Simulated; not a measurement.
Runs of the program on TiNi. Symmetry: Pm-3m, No. 221, cubic system. The conventional cell has a = 2.988 Å, b = 2.988 Å, c = 2.988 Å, α = 90.00°, β = 90.00°, γ = 90.00°. Ni (site symmetry m-3m) has 8 Ti at 2.59 Å as nearest neighbours. Around Ti (site symmetry m-3m) lie 8 Ni at 2.59 Å. The cell comes from a database or a generator and needn't be the stable form of this composition.

```tsv
task	level	spin	U	cell	k mesh	cutoff (eV)	smearing	gap on the mesh (eV)	pressure (GPa)	moment (μB)	relaxed volume (Å³/atom)
relaxation of cell and atoms	PBEsol+D4	collinear, ferromagnetic start	-	relaxed	9 × 9 × 9	-	fermi-dirac 0.05 eV	-	0.0	0.00	(a)
single point	PBE	collinear, ferromagnetic start	-	as given	9 × 9 × 9	280	gaussian 0.014 eV	none	3.8	0.35	-
single point	PBE+U	off	Ni d U = 4 eV, Ti d U = 6 eV	as given	7 × 7 × 7	280	fermi-dirac 0.05 eV	none	14.3	-	-
band structure	LDA	collinear, ferromagnetic start	-	as given	9 × 9 × 9	279	fermi-dirac 0.05 eV	-	-8.8	0.00	-
relaxation of cell and atoms	BLYP	collinear, ferromagnetic start	-	relaxed	9 × 9 × 9	-	fermi-dirac 0.05 eV	-	0.0	0.00	14.11
atomic charges	PBE+D4+U	non-collinear, antiferromagnetic start	Ni d U = 7 eV, Ti d U = 6 eV	atoms moved at random, drawn with an rms of 0.1 Å	7 × 7 × 7	311	methfessel-paxton 0.2 eV	none	28.7	1.94	-
single point	PBE	collinear, ferromagnetic start	-	as given	9 × 9 × 9	280	gaussian 0.026 eV	none	3.8	0.35	-
```

Alike in all rows: potentials or basis all-electron LAPW, scalar-relativistic; basis error allowed 0.001 eV/atom.

Task: Fill in the values left out.

Result: (a) 12.94.

Caveats: the starting moments weren't kept (some runs); the k mesh is thin for a metal, which can move the energy by tens of meV per atom (some runs); U is the effective U less J, on atomic orbitals that reach past the spheres (some runs); the U is typed as a test and isn't derived for this compound (some runs); U without spin polarisation on a metal has little footing (some runs); the magnetic state may not be the lowest (some runs); the pressure on the cell as given is tens of GPa (some runs).

A gap of «none» marks a metal or a gap under the smearing width.

The runs don't all hold the same shells in valence.

Timing: 7 timed runs behind this (inputs of 2 atoms) needed 4.3 s to 12 min of wall time each (median 24 s), on 2 threads of Arm Neoverse N1 or Arm Neoverse V2. Of these: PBE+U single point, 4.3 s; PBE single point (2 runs), 18 s each; LDA band structure, 24 s; PBEsol+D4 cell relaxation, 54 s; BLYP cell relaxation, 54 s. Launch command: `dft run input.yaml --threads 2 --pin off --max-ram 6144MiB --backend cpu --events-out ev --progress --plain --runs-dir out`. The times give a sense of scale, and aren't a controlled comparison. The hosts were shared, so the times are rough. The program was a development build.
